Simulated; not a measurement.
# SiO2: symmetry broken, then relaxed and further scans

This session takes SiO2 and sets out to break the symmetry and see whether a relaxation comes back and disturb the structure and relax it again.

Program: an electronic-structure code. Level of theory: DFT PBE, scalar-relativistic, plane waves, PAW. These are calculated values, not measurements.

## 1. Starting point

The structure is trigonal, space group P3_221 (No. 154). The conventional cell has a = 5.021 Å, b = 5.021 Å, c = 5.509 Å, α = 90.00°, β = 90.00°, γ = 120.00°. Around Si (site symmetry 2) lie 4 O at 1.63 Å. Around O (site symmetry 1) lie 2 Si at 1.63 Å.

Structure file:

```cif
data_structure
_symmetry_space_group_name_H-M 'P 1'
_symmetry_Int_Tables_number 1
_cell_length_a 5.0206
_cell_length_b 5.0206
_cell_length_c 5.5093
_cell_angle_alpha 90.000
_cell_angle_beta 90.000
_cell_angle_gamma 120.000
_cell_volume 120.27
loop_
_atom_site_label
_atom_site_type_symbol
_atom_site_fract_x
_atom_site_fract_y
_atom_site_fract_z
_atom_site_occupancy
Si1 Si 0.47654 0.00000 0.66667 1
Si2 Si 0.00000 0.47654 0.33333 1
Si3 Si 0.52346 0.52346 0.00000 1
O1 O 0.25574 0.41446 0.20542 1
O2 O 0.58554 0.84128 0.87208 1
O3 O 0.15872 0.74426 0.53875 1
O4 O 0.41446 0.25574 0.79458 1
O5 O 0.84128 0.58554 0.12792 1
O6 O 0.74426 0.15872 0.46125 1
```

This cell was relaxed beforehand with the same method: volume 13.36 Å³/atom, gap on the mesh 5.68 eV.

## 2. The reference: the undisturbed cell on the scan's mesh

Contents of input.yaml:

```yaml
crystal:
  lattice:
    - [5.0206346322, 0.0, 0.0]
    - [-2.5103173161, 4.3479971346, 0.0]
    - [0.0, 0.0, 5.5093019293]
  atoms:
    - { symbol: Si, position: [0.4765386615, 0.0, 0.6666666667] }
    - { symbol: Si, position: [0.0, 0.4765386615, 0.3333333333] }
    - { symbol: Si, position: [0.5234613385, 0.5234613385, 0.0] }
    - { symbol: O, position: [0.2557414487, 0.4144634127, 0.2054176621] }
    - { symbol: O, position: [0.5855365873, 0.8412780359, 0.8720843287] }
    - { symbol: O, position: [0.1587219641, 0.7442585513, 0.5387509954] }
    - { symbol: O, position: [0.4144634127, 0.2557414487, 0.7945823379] }
    - { symbol: O, position: [0.8412780359, 0.5855365873, 0.1279156713] }
    - { symbol: O, position: [0.7442585513, 0.1587219641, 0.4612490046] }
basis:
  ecutwfc: 420
kpoints:
  mp_grid: { grid: [6, 6, 4] }
hamiltonian:
  xc: pbe
scf:
  occupations: { method: gaussian, width: 0.05 }
output:
  forces: true
  stress: true
  eigenvalues: true
```

Command:

```
$ dft run input.yaml --threads 2 --pin off --max-ram 5120MiB --backend cpu --events-out ev --progress --plain --runs-dir out
```

Output:

```text
Warning: RAYON_NUM_THREADS=2 ignored (pool sized by the plan → 2); use --threads N
Engine: dft, aarch64-unknown-linux-gnu
Pseudopotentials: kind: paw
Pseudopotential: Si, paw, valence charge 4, recommended cutoff 420 eV (normal), Si.paw
Pseudopotential: O, paw, valence charge 6, recommended cutoff 420 eV (normal), O.paw
Functional definition: PBE
  parameter kappa = 0.804
  parameter beta = 0.06672455060314922
  exchange = pbe_x(kappa = kappa, mu = beta*pi^2/3)
  correlation = pbe_c(beta = beta)
Crystal: 9 atoms, lattice volume = 120.266 Å³
Basis set: ecut = 420 eV, 2365 PW (Γ), exchange–correlation on 72×72×80 points (8 copies of the dense FFT grid, shifted against one another)
Bands: 33, of which v1, the nominal top of the filled ones, is band 24 counted from 1 (23 counted from 0)
Symmetry: 6 space group operations
Space group: P3221 (ITA 154), of the structure as read, at distance tolerance 4.9e-5 Å
k-points: 24 of 144 (time reversal used)
Non-local potential: Si, projectors of the file, l = 0: 2, l = 1: 2, l = 2: 2
Non-local potential: O, projectors of the file, l = 0: 2, l = 1: 2, l = 2: 1
PAW form: soft (Blöchl's): semilocal exchange-correlation on the pseudo side does not see the compensation charge
PAW one-centre angular grid: Si, 110 points (default); XC on 64 Gauss nodes
PAW one-centre angular grid: O, 110 points (default); XC on 64 Gauss nodes
Initial density: superposition of atomic densities (neutral atoms: chi_scale 0, normalization atom), corrected by the library's trained network
Initial wavefunctions: pseudopotential atomic-orbital guess
Functional: x = pbe(κ = 0.804, μ = 0.2195149727645171), c = pbe(β = 0.06672455060314922)
SCF iter   1: F=—  HF=-5322.220016 eV  |F-HF|=—  |Δ(HF+E_count)|=         —  Δρ=1.52e-3  dr2=1.64e-3  ethr=1.77e-3  ⟨swp⟩=6.7  Hψ=4351  notcnv=0  defer=20
preconditioner: auto → Resta (q_TF=auto, 2.341 Å⁻¹)  ε∞=3.0  [insulator: Δε(μ)=5.675 eV  Ē_g=16.646 eV  σ=0.050 eV  W_gap=1.00  n_scr=22 (ndim 8)  ℏωp=23.5 eV  f_vac=0.149  D(μ)=0.00/eV (n_scr^D=0)  ε∞_Penn≈3.0]
SCF iter   2: F=—  HF=-5322.222058 eV  |F-HF|=—  |Δ(HF+E_count)|=   2.04e-3  Δρ=5.68e-4  dr2=1.53e-4  ethr=3.42e-6  ⟨swp⟩=2.5  Hψ=1599  notcnv=0  defer=32
SCF iter   3: F=—  HF=-5322.222497 eV  |F-HF|=—  |Δ(HF+E_count)|=   4.39e-4  Δρ=2.31e-4  dr2=3.68e-5  ethr=3.18e-7  ⟨swp⟩=2.4  Hψ=1290  notcnv=0  defer=13
automatic band count: iteration 3 solves 32 bands in place of 33: the levels show a gap, and the empty bands left out lie too high to hold charge; the band table lists the bands solved (type scf.n_extra_bands for more)
SCF iter   4: F=—  HF=-5322.222601 eV  |F-HF|=—  |Δ(HF+E_count)|=   1.04e-4  Δρ=4.13e-5  dr2=1.87e-6  ethr=7.67e-8  ⟨swp⟩=2.0  Hψ=1177  notcnv=0  defer=13
SCF iter   5: F=—  HF=-5322.222604 eV  |F-HF|=—  |Δ(HF+E_count)|=   3.13e-6  Δρ=9.84e-6  dr2=1.50e-7  ethr=3.90e-9  ⟨swp⟩=2.7  Hψ=1373  notcnv=0  defer=13
SCF iter   6: F=-5322.222604 eV  HF=-5322.222604 eV  |F-HF|=1.14e-8  |Δ(HF+E_count)|=   3.63e-7  Δρ=2.19e-6  dr2=4.98e-9  ethr=2.08e-10  ⟨swp⟩=8.8  Hψ=3387  notcnv=0
SCF 1 converged in 6 iterations: F = -5322.222604 eV  dr2 = 4.98e-9
SCF converged after 6 iterations
Free energy (F): -5322.222604 eV
Harris-Foulkes:  -5322.222604 eV  (|F-HF|=1.14e-8)
Internal energy: -5322.222604 eV  (E = F + TS)
E sigma→0 (E₀):  -5322.222604 eV
Fermi energy:    4.833366 eV
--- Per-component energies (eV) ---
  E_band       = -228.835683
  E_kinetic    = 1204.082874
  E_local      = -3055.379037  (includes V_loc(G=0)·N_el)
  E_nonlocal   = 359.394695
  E_hartree    = 1101.112650
  E_xc         = -611.702945
  E_vxc        = -709.881401  (∫ρ·V_xc dr)
  E_paw        = -2493.280087  (= ΣΔE_a)
  E_vpaw       = -229.294053  (= ΣTr[D̂ρ^β])
  E_aug_tail   = 0.015604  (compensation charges beyond the density's cutoff)
  E_ewald      = -1826.466357
  E_smearing   = -0.000000  (= −TS)
  E_closure    = 0.000000  (closes the sum)
  Σ components = -5322.222604   (vs F -5322.222604, Δ=0.00e0)
--- Forces (eV/Å), atoms counted from 1 ---
  atom   1  Si    -0.00041454     0.00000000     0.00000000
  atom   2  Si     0.00020727    -0.00035900     0.00000000
  atom   3  Si     0.00020727     0.00035900     0.00000000
  atom   4  O     -0.00103909     0.00167361    -0.00115227
  atom   5  O     -0.00092984    -0.00173668    -0.00115227
  atom   6  O      0.00196893     0.00006307    -0.00115227
  atom   7  O      0.00196893    -0.00006307     0.00115227
  atom   8  O     -0.00103909    -0.00167361     0.00115227
  atom   9  O     -0.00092984     0.00173668     0.00115227
  max |Σ_I F_I| component: 5.55e-17 eV/Å
--- Stress (GPa, compression-positive) ---
       -0.000386      -0.000000       0.000000
        0.000000      -0.000386       0.000000
        0.000000       0.000000      -0.005024
  P = ⅓ Tr σ = -0.0019 GPa (-0.019 kbar)
--- Band table (eV; the first three rows and the last of 24) ---
  k-point 0: bands = ["-17.2323", "-15.7916", "-15.7916", "-15.1922", "-15.1585", "-15.1585", "-6.2508", "-6.2508", "-3.4085", "-3.3086", "-3.1587", "-3.1587", "-0.7810", "-0.7810", "-0.6668", "-0.4006", "0.5045", "0.5045", "0.5050", "1.0455", "1.0455", "1.4921", "1.6627", "1.6627", "7.6742", "11.0818", "11.0818", "11.3438", "11.3438", "12.4325", "13.2244", "13.9494"]
  k-point 1: bands = ["-17.1189", "-16.3216", "-15.3536", "-15.1886", "-15.1690", "-15.1500", "-7.0528", "-5.2001", "-3.5556", "-3.4656", "-3.4649", "-2.7630", "-0.8561", "-0.5783", "-0.5627", "-0.2306", "0.2323", "0.3989", "0.4868", "0.5291", "0.9986", "1.6161", "1.7288", "1.9216", "8.2522", "10.8154", "10.9721", "11.0002", "11.9019", "12.5863", "12.6745", "13.8682"]
  k-point 2: bands = ["-16.7968", "-16.7968", "-15.1797", "-15.1797", "-15.1787", "-15.1466", "-7.3563", "-4.2052", "-4.2052", "-3.5653", "-3.5653", "-2.5558", "-0.6301", "-0.6301", "-0.4803", "0.0367", "0.0367", "0.1649", "0.1649", "0.4470", "0.8612", "1.8642", "1.8642", "1.8701", "9.5711", "9.5711", "10.7886", "11.5729", "11.5729", "12.4313", "13.2071", "13.2071"]
  k-point 23: bands = ["-16.7078", "-16.0866", "-16.0866", "-15.2424", "-15.1989", "-15.1989", "-5.7019", "-5.7019", "-4.5629", "-3.0754", "-3.0754", "-2.9163", "-1.1593", "-0.7362", "-0.7362", "0.0837", "0.1236", "0.1236", "1.0794", "1.0794", "1.0917", "1.2297", "1.4267", "1.4267", "10.3875", "11.5608", "11.5608", "11.8037", "11.8037", "11.9139", "12.6236", "12.6236"]
```

Wall time 4.2 s (2 threads of Arm Neoverse V1, shared host); peak memory 0.35 GiB.

Reference values: F = -5322.2226 eV; pressure 0.00 GPa; largest force 0.002 eV/Å; gap on the mesh 5.68 eV.

## 3. The disturbance

Atom 5 moved 0.45 Å. Displacements in the unstrained cell, with the mean shift removed:

```tsv
atom	ux (Å)	uy (Å)	uz (Å)
Si1	-0.001	0.024	-0.044
Si2	-0.001	0.024	-0.044
Si3	-0.001	0.024	-0.044
O4	-0.001	0.024	-0.044
O5	0.005	-0.190	0.352
O6	-0.001	0.024	-0.044
O7	-0.001	0.024	-0.044
O8	-0.001	0.024	-0.044
O9	-0.001	0.024	-0.044
```

## 4. The disturbed cell, one point

Contents of input.yaml:

```yaml
crystal:
  lattice:
    - [5.0206346322, 0.0, 0.0]
    - [-2.5103173161, 4.3479971346, 0.0]
    - [0.0, 0.0, 5.5093019293]
  atoms:
    - { symbol: Si, position: [0.479162347, 0.005475156, 0.6586864691] }
    - { symbol: Si, position: [0.0026236855, 0.4820138175, 0.3253531358] }
    - { symbol: Si, position: [0.526085024, 0.5289364945, -0.0079801975] }
    - { symbol: O, position: [0.2583651342, 0.4199385688, 0.1974374645] }
    - { symbol: O, position: [0.5645471029, 0.7974767876, 0.9359259091] }
    - { symbol: O, position: [0.1613456496, 0.7497337074, 0.5307707979] }
    - { symbol: O, position: [0.4170870983, 0.2612166047, 0.7866021404] }
    - { symbol: O, position: [0.8439017215, 0.5910117433, 0.1199354737] }
    - { symbol: O, position: [0.7468822369, 0.1641971201, 0.4532688071] }
basis:
  ecutwfc: 420
kpoints:
  mp_grid: { grid: [6, 6, 4] }
hamiltonian:
  xc: pbe
scf:
  occupations: { method: gaussian, width: 0.05 }
output:
  forces: true
  stress: true
  eigenvalues: true
  write_density: true
  write_potential: true
  elf: true
  volumetric_format: npy
```

Command:

```
$ dft run input.yaml --threads 2 --pin off --max-ram 5120MiB --backend cpu --events-out ev --progress --plain --runs-dir out
```

Output, cut to the lines that bear on the results:

```text
Warning: RAYON_NUM_THREADS=2 ignored (pool sized by the plan → 2); use --threads N
[...]
Pseudopotentials: kind: paw
Pseudopotential: Si, paw, valence charge 4, recommended cutoff 420 eV (normal), Si.paw
Pseudopotential: O, paw, valence charge 6, recommended cutoff 420 eV (normal), O.paw
Functional definition: PBE
[...]
Crystal: 9 atoms, lattice volume = 120.266 Å³
[...]
  atom   5  O    -11.41105211    26.37861405   -11.83545862
  atom   6  O      0.54640384     0.38187585     0.88461179
  atom   7  O      0.66869047    -0.98163709    -0.51502662
  atom   8  O      1.22058426    -0.73335373     0.84539885
[...]
--- Stress (GPa, compression-positive) ---
        4.796139     -12.381573       1.034105
      -12.381578      38.044700      -9.314254
        1.034105      -9.314246      -1.197102
  P = ⅓ Tr σ = 13.8812 GPa (138.812 kbar)
--- Band table (eV; the first three rows and the last of 76) ---
[...]
```

It took 19 s on 2 threads of Arm Neoverse V1, shared host; peak memory 0.49 GiB.

Density in a lattice plane of the grid's cell (edges 5.02 and 5.51 Å, at 0.005 of the third edge), which holds Si.

Ten even steps from ' ' (0.01 e/Å³) to '@' (1.18 e/Å³):
```
                      ....::----::..        
                    ....::::----::..        
          ..............::::::::....        
          ..::::::::::::::::::....          
          ..::::--::....::::::..            
          ..::::::..    ........            
          ..::::::..    ..::::....          
          ..::::::......::------::..        
          ..::::::::::::==++**++==::..      
          ....::::::::--++##@@%%**--..      
            ..........::==##@@@@##==::      
                    ....--++**##++--..      
                        ..::----::..        
                          ........          
                                            
                                            
                                            
                                            
                            ......          
                        ....::::....        
```
Columns run along the first of these edges and rows up along the second, over one cell in 22 and 20 even steps from the bottom left corner. Atoms in the plane (fractional): Si at (0.48, 0.66).

ELF in the same plane.

Values, 12 rows by 10 columns:
```
0.00 0.03 0.18 0.24 0.11 0.20 0.63 0.73 0.57 0.11
0.00 0.10 0.36 0.48 0.34 0.30 0.59 0.58 0.37 0.06
0.00 0.06 0.22 0.42 0.29 0.16 0.43 0.27 0.08 0.01
0.00 0.02 0.08 0.18 0.10 0.34 0.20 0.27 0.09 0.02
0.00 0.05 0.18 0.36 0.19 0.13 0.61 0.64 0.42 0.09
0.00 0.10 0.37 0.48 0.27 0.38 0.76 0.79 0.69 0.23
0.00 0.04 0.23 0.28 0.11 0.32 0.76 0.83 0.72 0.21
0.00 0.01 0.03 0.06 0.03 0.19 0.64 0.73 0.49 0.06
0.01 0.01 0.00 0.01 0.01 0.04 0.13 0.16 0.05 0.01
0.01 0.01 0.00 0.00 0.00 0.01 0.02 0.02 0.01 0.00
0.00 0.00 0.00 0.00 0.01 0.08 0.32 0.37 0.14 0.01
0.00 0.00 0.02 0.04 0.03 0.18 0.63 0.72 0.49 0.05
```
Columns run along the first of these edges and rows up along the second, over one cell in 10 and 12 even steps from the bottom left corner. Atoms in the plane (fractional): Si at (0.48, 0.66).

Both are smooth fields of the valence electrons: close to the nuclei they are not physical.

The highest ELF values outside the cores: 0.87 beside O, off the lines to its neighbours, 0.6 Å from O; 0.86 on the O–Si line, 0.7 Å from O; 0.86 in the shell around O, 0.6 Å from O.

(Continued in part 2 of 3.)
